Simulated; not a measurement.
## Bands of CuS

```
CELL_PARAMETERS angstrom
3.34320 0.00000 0.00000
-1.67160 2.89530 0.00000
0.00000 0.00000 6.17982
ATOMIC_POSITIONS crystal
Cu 0.66667 0.33333 0.25000
Cu 0.33333 0.66667 0.75000
S 0.00000 0.00000 0.50000
S 0.00000 0.00000 0.00000
```

Atom numbers follow the list: Cu1, Cu2, S3, S4.

Structure from Materials Project entry mp-558139 (possibly hypothetical), not relaxed further.

All numbers below come from DFT, r2SCAN, all-electron LAPW, scalar-relativistic.

Settings: a Γ-centred 13×13×6 k mesh, Fermi–Dirac smearing of 0.03 eV, basis error target 1 meV/atom, no spin polarisation.

Points in fractions of the reciprocal vectors of this cell: Γ (0, 0, 0), M (0.5, 0, 0), K (0.333, 0.333, 0), A (0, 0, 0.5), L (0.5, 0, 0.5), H (0.333, 0.333, 0.5). The path joins them by straight lines in the order Γ–M–K–Γ–A–L–H–A–L; legs that retrace an earlier one aren't tabulated. Energies are in eV from the Fermi level.

Problem. Is there a gap?

Solution. none: bands cross the Fermi level, a metal.

Problem. List the levels between -14 and 7.5 eV at the symmetry points.

Solution. 
Γ: -13.83, -7.72, -3.58 (×2), -3.06 (×2), -3.03, -2.76 (×2), -2.71 (×2), -2.36, -1.32, 0.28 (×2), 0.67 (×2), 3.44
M: -13.83, -12.64, -7.08, -5.96, -5.49, -4.04, -3.11, -2.96, -2.92, -2.55, -2.36, -2.29, -2.27, -2.04, -1.86, -1.80, 0.76, 0.83, 1.26, 4.57, 6.06, 7.04
K: -13.59, -12.46, -5.84, -5.80 (×2), -4.96 (×2), -3.44, -2.51 (×2), -2.31 (×2), -2.20, -1.89, -1.41, -1.26 (×2), 1.34, 2.28 (×2)
A: -5.34 (×2), -3.42 (×4), -2.60 (×4), -2.30 (×2), 0.40 (×4), 5.34 (×2)
L: -13.31 (×2), -6.35 (×2), -4.61 (×2), -3.70 (×2), -2.60 (×2), -2.32 (×2), -1.99 (×2), -1.09 (×2), -0.53 (×2), 3.52 (×2), 5.95 (×2)
H: -13.10 (×2), -5.76 (×2), -4.87 (×2), -4.50 (×2), -2.47 (×4), -2.02 (×2), -1.86 (×2), -0.57 (×2), 4.97 (×2), 5.74 (×2)

Timing: the run behind this (4 atoms in its input) took 1.7 min of wall time on one thread of Arm Neoverse V1. The command was `dft run input.yaml --threads 1 --pin off --max-ram 4096MiB --backend cpu --events-out ev --progress --plain --runs-dir out`. The host was shared, so the time is rough. The program was a development build.
